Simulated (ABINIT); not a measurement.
# ScTe (P6_3/mmc) in ABINIT: equation of state

Aim: energy against volume of ScTe in PBE, for its equilibrium volume and stiffness.

Everything below comes from runs of ABINIT 10.8.3 (patched build). Logs are shortened: lines on timing, memory, paths and dates and some standing lists are left out, and cuts for length are marked. The log counts tension as positive stress, the text compression.

### Step 1. The crystal as given

The structure is hexagonal, space group P6_3/mmc (No. 194). The conventional cell has a = 4.122 Å, b = 4.122 Å, c = 6.735 Å, α = 90.00°, β = 90.00°, γ = 120.00°. Around Te (site symmetry -6m2) lie 6 Sc at 2.92 Å. Around Sc (site symmetry -3m) lie 6 Te at 2.92 Å.

### Step 2. Equation of state, PBE

File run.abi:

```
# Datasets: one volume each
ndtset 7
getwfk -1
scalecart1 3*0.9795861087
scalecart2 3*0.9864848297
scalecart3 3*0.9932883884
scalecart4 3*1.0000000000
scalecart5 3*1.0066227096
scalecart6 3*1.0131594038
scalecart7 3*1.0196128224

# Pseudopotentials
pp_dirpath "./"
pseudos "Te.GGA_PBE-JTH.xml, Sc.GGA_PBE-JTH.xml"

# Structure
acell 4.122 4.122 6.735 Angstrom
rprim
     1.0000000000     0.0000000000     0.0000000000
    -0.5000000000     0.8660254038     0.0000000000
     0.0000000000     0.0000000000     1.0000000000
ntypat 2
znucl 52 21
natom 4
typat 1 1 2 2
xred
     0.6666666667     0.3333333333     0.7500000000
     0.3333333333     0.6666666667     0.2500000000
     0.0000000000     0.0000000000     0.5000000000
     0.0000000000     0.0000000000     0.0000000000

# Plane-wave basis
ecut 15.0
pawecutdg 30.0

# k points
kptopt 1
ngkpt 8 8 4
nshiftk 1
shiftk 0.0 0.0 0.0

# Exchange and correlation
ixc 11

# Bands and occupations
nband 21
occopt 3
tsmear 0.00183747

# SCF cycle
nstep 100
tolvrs 1.0e-9

# Output
iomode 3
prtwf 1
prtden 0
prteig 0
prtebands 0
enunit 2
```

Potentials or basis: JTH PAW PBE v2.0.

Launch:

```sh
$ abinit run.abi > log 2>&1
```

run.abo:

```text
.Version 10.8.3 of ABINIT
 DATASET    1 : space group P6_3/m m c (#194); Bravais hP (primitive hexag.)
================================================================================
 Values of the parameters that define the memory need for DATASET  1.
     intxc =       0    ionmov =       0      iscf =      17    lmnmax =      18
     lnmax =       6     mgfft =      45  mpssoang =       3    mqgrid =    3075
     natom =       4  nloc_mem =       2    nspden =       1   nspinor =       1
    nsppol =       1      nsym =      24    n1xccc =       1    ntypat =       2
    occopt =       3   xclevel =       2
       mpw =        1764          nfft =       40500          nkpt =          30
 PAW method is used; the additional fine FFT grid is defined by:
   mgfftf=        64    nfftf =    102400
================================================================================
================================================================================
[... 71 lines left out ...]
 DATASET    7 : space group P6_3/m m c (#194); Bravais hP (primitive hexag.)
================================================================================
 Values of the parameters that define the memory need for DATASET  7.
     intxc =       0    ionmov =       0      iscf =      17    lmnmax =      18
     lnmax =       6     mgfft =      48  mpssoang =       3    mqgrid =    3200
     natom =       4  nloc_mem =       2    nspden =       1   nspinor =       1
    nsppol =       1      nsym =      24    n1xccc =       1    ntypat =       2
    occopt =       3   xclevel =       2
       mpw =        1984          nfft =       43200          nkpt =          30
 PAW method is used; the additional fine FFT grid is defined by:
   mgfftf=        64    nfftf =    102400
================================================================================
================================================================================

--------------------------------------------------------------------------------
------------- Echo of variables that govern the present computation ------------
--------------------------------------------------------------------------------
 -outvars: echo values of preprocessed input variables --------
            acell      7.7894510910E+00  7.7894510910E+00  1.2727305458E+01 Bohr
              amu      1.27600000E+02  4.49559100E+01
             ecut      1.50000000E+01 Hartree
           enunit           2
           getwfk          -1
              ixc          11
           jdtset        1    2    3    4    5    6    7
         kptrlatt        8    0    0      0    8    0      0    0    4
          kptrlen1     4.98699665E+01
          kptrlen2     5.02211750E+01
          kptrlen3     5.05675389E+01
          kptrlen4     5.09092218E+01
          kptrlen5     5.12463788E+01
          kptrlen6     5.15791568E+01
          kptrlen7     5.19076954E+01
            natom           4
            nband          21
           ndtset           7
            ngfft1         30      30      45
            ngfft2         30      30      45
            ngfft3         30      30      48
            ngfft4         30      30      48
            ngfft5         30      30      48
            ngfft6         30      30      48
            ngfft7         30      30      48
          ngfftdg          40      40      64
             nkpt          30
            nstep         100
             nsym          24
           ntypat           2
           occopt           3
        pawecutdg      3.00000000E+01 Hartree
         pawxcdev           0
           prtden           0
        prtebands           0
           prteig           0
            rprim1     9.7958610870E-01  0.0000000000E+00  0.0000000000E+00
                      -4.8979305435E-01  8.4834645534E-01  0.0000000000E+00
                       0.0000000000E+00  0.0000000000E+00  9.7958610870E-01
            rprim2     9.8648482970E-01  0.0000000000E+00  0.0000000000E+00
                      -4.9324241485E-01  8.5432092298E-01  0.0000000000E+00
                       0.0000000000E+00  0.0000000000E+00  9.8648482970E-01
            rprim3     9.9328838840E-01  0.0000000000E+00  0.0000000000E+00
                      -4.9664419420E-01  8.6021297765E-01  0.0000000000E+00
                       0.0000000000E+00  0.0000000000E+00  9.9328838840E-01
            rprim4     1.0000000000E+00  0.0000000000E+00  0.0000000000E+00
                      -5.0000000000E-01  8.6602540380E-01  0.0000000000E+00
                       0.0000000000E+00  0.0000000000E+00  1.0000000000E+00
            rprim5     1.0066227096E+00  0.0000000000E+00  0.0000000000E+00
                      -5.0331135480E-01  8.7176083856E-01  0.0000000000E+00
                       0.0000000000E+00  0.0000000000E+00  1.0066227096E+00
            rprim6     1.0131594038E+00  0.0000000000E+00  0.0000000000E+00
                      -5.0657970190E-01  8.7742178179E-01  0.0000000000E+00
                       0.0000000000E+00  0.0000000000E+00  1.0131594038E+00
            rprim7     1.0196128224E+00  0.0000000000E+00  0.0000000000E+00
                      -5.0980641120E-01  8.8301060624E-01  0.0000000000E+00
                       0.0000000000E+00  0.0000000000E+00  1.0196128224E+00
          spgroup         194
           tolvrs      1.00000000E-09
           tsmear      1.83747000E-03 Hartree
            typat      1  1  2  2
           useylm           1
           xangst1     2.0189269700E+00  1.1656280296E+00  4.9481343316E+00
                       1.0366455646E-16  2.3312560593E+00  1.6493781105E+00
                      -7.4715306905E-17  1.2941070767E-16  3.2987562210E+00
                      -7.4715306905E-17  1.2941070767E-16  7.3247102185E-16
           xangst2     2.0331452340E+00  1.1738369482E+00  4.9829814960E+00
                       2.1647323088E-17  2.3476738964E+00  1.6609938320E+00
                      -3.7620744187E-17  6.5161040351E-17  3.3219876640E+00
                      -3.7620744187E-17  6.5161040351E-17  7.3762943842E-16
           xangst3     2.0471673685E+00  1.1819326313E+00  5.0173479719E+00
                      -6.0319102542E-17  2.3638652626E+00  1.6724493240E+00
                      -4.2055476652E-33  1.3122088208E-16  3.3448986479E+00
                      -4.2055476652E-33  1.3122088208E-16  0.0000000000E+00
           xangst4     2.0610000000E+00  1.1899189048E+00  5.0512500000E+00
                       1.4431489160E-17  2.3798378096E+00  1.6837500000E+00
                       3.8136160896E-17 -3.3026884139E-16  3.3675000000E+00
                       3.8136160896E-17 -3.3026884139E-16  9.3466900886E-17
           xangst5     2.0746494045E+00  1.1977993922E+00  5.0847029619E+00
[... 24 lines left out ...]
                       2.7271562102E-17  4.4972416843E+00  3.1818263645E+00
                       7.2066899587E-17 -6.2411765815E-16  6.3636527290E+00
                       7.2066899587E-17 -6.2411765815E-16  1.7662684451E-16
            xcart5     3.9205191818E+00  2.2635128050E+00  9.6086960295E+00
                       4.5585473444E-16  4.5270256100E+00  3.2028986765E+00
                      -7.2544177734E-17  6.2825100816E-16  6.4057973530E+00
                      -7.2544177734E-17  6.2825100816E-16  0.0000000000E+00
            xcart6     3.9459778116E+00  2.2782113518E+00  9.6710919073E+00
                       1.6202429467E-16  4.5564227036E+00  3.2236973024E+00
                       2.1904577106E-16 -6.3233067443E-16  6.4473946049E+00
                       2.1904577106E-16 -6.3233067443E-16  0.0000000000E+00
            xcart7     3.9711121059E+00  2.2927226434E+00  9.7326928797E+00
                      -2.8536880485E-16  4.5854452867E+00  3.2442309599E+00
                      -7.3480334889E-17 -6.3635836694E-16  6.4884619198E+00
                      -7.3480334889E-17 -6.3635836694E-16  0.0000000000E+00
             xred      6.6666666667E-01  3.3333333333E-01  7.5000000000E-01
                       3.3333333333E-01  6.6666666667E-01  2.5000000000E-01
                       0.0000000000E+00  3.7007434154E-17  5.0000000000E-01
                       0.0000000000E+00  3.7007434154E-17  1.1102230246E-16
            znucl       52.00000   21.00000

================================================================================

 chkinp: Checking input parameters for consistency, jdtset=   1.

 chkinp: Checking input parameters for consistency, jdtset=   2.
[... 52 lines left out ...]
- pspini: atom type   2  psp file is ./Sc.GGA_PBE-JTH.xml
 Pseudopotential format is: paw10
 basis_size (lnmax)=  6 (lmn_size= 18), orbitals=   0   0   1   1   2   2
 Spheres core radius: rc_sph= 2.41050872
 Shapefunction is BESSEL type: shapef(r,l)=aa(1,l)*jl(q(1,l)*r)+aa(2,l)*jl(q(2,l)*r)
 Radius for shape functions =  2.10063212
 Compensation charge density is not taken into account in XC energy/potential

   8.55779813E+03                                ecore*ucvol(ha*bohr**3)
--------------------------------------------------------------------------------

[... 1532 lines left out ...]
-Cartesian components of stress tensor (GPa)         [Pressure= -1.0527E+00 GPa]
- sigma(1 1)=  1.31600463E+00  sigma(3 2)=  0.00000000E+00
- sigma(2 2)=  1.31600461E+00  sigma(3 1)=  0.00000000E+00
- sigma(3 3)=  5.26102078E-01  sigma(2 1)=  0.00000000E+00

== END DATASET(S) ==============================================================
================================================================================

 -outvars: echo values of variables after computation  --------
            acell      7.7894510910E+00  7.7894510910E+00  1.2727305458E+01 Bohr
           etotal1    -1.1085487793E+02
           etotal2    -1.1085823065E+02
           etotal3    -1.1086072122E+02
           etotal4    -1.1086243747E+02
           etotal5    -1.1086345447E+02
           etotal6    -1.1086383975E+02
           etotal7    -1.1086365890E+02
            fcart1    -7.0610886609E-29  4.0767214391E-29 -0.0000000000E+00
                       7.0541964319E-29 -4.0727422088E-29 -0.0000000000E+00
                      -3.4461145246E-32 -1.3927306039E-31 -0.0000000000E+00
                       1.0338343574E-31  9.9480757420E-32 -0.0000000000E+00
            fcart2     1.7520716970E-29 -2.3265858516E-28 -0.0000000000E+00
                      -5.2562150910E-29  2.1242740384E-28 -0.0000000000E+00
                       1.7520716970E-29  1.0115590659E-29 -0.0000000000E+00
                       1.7520716970E-29  1.0115590659E-29 -0.0000000000E+00
            fcart3     1.2180495805E-28 -1.0046303616E-29 -0.0000000000E+00
                      -8.7003541461E-29  3.0138910849E-29 -0.0000000000E+00
[... 66 lines left out ...]
                       1.4431489160E-17  2.3798378096E+00  1.6837500000E+00
                       3.8136160896E-17 -3.3026884139E-16  3.3675000000E+00
                       3.8136160896E-17 -3.3026884139E-16  9.3466900886E-17
           xangst5     2.0746494045E+00  1.1977993922E+00  5.0847029619E+00
                       2.4122793678E-16  2.3955987844E+00  1.6949009873E+00
                      -3.8388725615E-17  3.3245611602E-16  3.3898019746E+00
                      -3.8388725615E-17  3.3245611602E-16  0.0000000000E+00
           xangst6     2.0881215312E+00  1.2055775282E+00  5.1177214384E+00
                       8.5739564292E-17  2.4111550564E+00  1.7059071461E+00
                       1.1591403011E-16 -3.3461498244E-16  3.4118142923E+00
                       1.1591403011E-16 -3.3461498244E-16  0.0000000000E+00
           xangst7     2.1014220270E+00  1.2132565730E+00  5.1503192691E+00
                      -1.5101066813E-16  2.4265131459E+00  1.7167730897E+00
                      -3.8884118647E-17 -3.3674634552E-16  3.4335461794E+00
                      -3.8884118647E-17 -3.3674634552E-16  0.0000000000E+00
             xred      6.6666666667E-01  3.3333333333E-01  7.5000000000E-01
                       3.3333333333E-01  6.6666666667E-01  2.5000000000E-01
                       0.0000000000E+00  3.7007434154E-17  5.0000000000E-01
                       0.0000000000E+00  3.7007434154E-17  1.1102230246E-16
 Calculation completed.
```

It took 5.3 min on 1 thread of AMD EPYC 7R43 (Zen 3), shared host; peak memory 0.17 GiB.

What came out:

```
Equilibrium volume                        : 25.85 Å³/atom
Bulk modulus at fixed shape and positions : 64 GPa
Pressure derivative of the bulk modulus   : 4.4
```

Energy against volume, from the lowest point:
```tsv
volume (Å³/atom)	energy (meV/atom)
23.289	60.97
23.785	38.16
24.280	21.21
24.776	9.54
25.271	2.62
25.767	0.00
26.262	1.23
```

Caveat: pressures at fixed basis lie under the slope of the energies; the cell was scaled at fixed shape and fractional positions, which overstates the stiffness of a crystal with free parameters, most of all of layers and chains. The run has no spin-orbit coupling, so splittings on Te are missing.
